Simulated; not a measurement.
**AlN: the effect of functional**

The system is AlN.

```
CELL_PARAMETERS angstrom
3.13362 0.00000 0.00000
-1.56681 2.71379 0.00000
0.00000 0.00000 5.01399
ATOMIC_POSITIONS crystal
Al 0.66667 0.33333 0.50000
Al 0.33333 0.66667 0.00000
N 0.66667 0.33333 0.88000
N 0.33333 0.66667 0.38000
```

The cell isn't the ideal one: volume scaled by 1.02.

Alike in all runs:

```yaml
Program: an electronic-structure code
Task: single point
Potentials_or_basis: all-electron LAPW, scalar-relativistic
Cutoff: 341 eV (chosen from the basis error)
Basis_error_allowed: 0.002 eV/atom
k_mesh: 10 × 10 × 6
Occupations: fermi-dirac, width 0.05 eV
Spin: no spin polarisation
```

```csv
functional,gap on the mesh (eV),pressure (GPa),largest force (eV/Å)
LDA,?,?,?
PBEsol,3.97,-3.7,0.12
r2SCAN,4.70,-4.8,0.11
```

Q: What does the run with functional LDA give?

A: gap on the mesh 4.07 eV; pressure -8.3 GPa; largest force 0.10 eV/Å.

A k mesh can miss the band edges.

Wall times with 4 atoms in the input: PBEsol single point, 21 s; LDA single point, 22 s; r2SCAN single point, 25 s. They ran on 2 threads of AMD EPYC 7R43 (Zen 3). The times give a sense of scale, and aren't a controlled comparison. The hosts were shared, and the program was a development build.
